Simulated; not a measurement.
Crystal: CuSiO3.

```
CELL_PARAMETERS angstrom
8.95814 0.00000 0.00000
0.00000 2.86025 0.00000
0.00000 0.00000 4.91824
ATOMIC_POSITIONS crystal
Cu 0.00000 0.00000 0.50000
Cu 0.50000 0.00000 0.50000
Si 0.25000 0.50000 0.12214
Si 0.75000 0.50000 0.87786
O 0.75000 0.00000 0.05477
O 0.25000 0.00000 0.94523
O 0.09725 0.50000 0.30434
O 0.90275 0.50000 0.69566
O 0.40275 0.50000 0.30434
O 0.59725 0.50000 0.69566
```

The cell is a database's computed one.

```yaml
Program: an electronic-structure code
Task: relaxation of cell and atoms
Functional: PBEsol
Potentials_or_basis: JTH PAW
Cutoff: "1380 eV (not typed: the program's choice for these potentials)"
k_mesh: 3 × 9 × 6
Occupations: fermi-dirac, width 0.05 eV
Spin: no spin polarisation
```

At the start: volume 12.60 Å³/atom.

**Question.** Where does the relaxation end?

**Answer.** It ends after 8 steps and the volume is 12.09 Å³/atom (-4.1 %); space group Pmma (No. 51, to 0.05 Å).

The path:
```
step  energy change (eV)  largest force (eV/Å)  volume (Å³)
   1              0.0000                0.4330       126.02
   2             -0.0484                0.2605       122.91
   3             -0.0689                0.0850       118.71
   4             -0.0688                0.1368       119.56
   5             -0.0704                0.0230       120.58
   6             -0.0706                0.0069       120.65
   7             -0.0709                0.0053       120.87
   8             -0.0697                0.0052       120.87
```

Final structure:
```
CELL_PARAMETERS angstrom
8.95306 0.00000 0.00000
0.00000 2.85558 0.00000
0.00000 0.00000 4.72760
ATOMIC_POSITIONS crystal
Cu 0.00000 0.00000 0.50000
Cu 0.50000 0.00000 0.50000
Si 0.25000 0.50000 0.11852
Si 0.75000 0.50000 0.88148
O 0.75000 0.00000 0.06128
O 0.25000 0.00000 0.93872
O 0.09816 0.50000 0.30967
O 0.90184 0.50000 0.69033
O 0.40184 0.50000 0.30967
O 0.59816 0.50000 0.69033
```

Caveat: the plane-wave basis is chosen anew once the cell has moved, so the energies of steps on either side of that aren't comparable; the run has no spin polarisation.

Run time: the PBEsol cell relaxation behind this (10 atoms in its input) needed 2.7 min of wall time on 4 threads of Arm Neoverse V2, with a peak memory of 2 GiB. The command was `dft run input.yaml --threads 4 --pin off --max-ram 11264MiB --backend cpu --events-out ev --progress --plain --runs-dir out`. The host was shared, so the time is rough. The program was a development build.
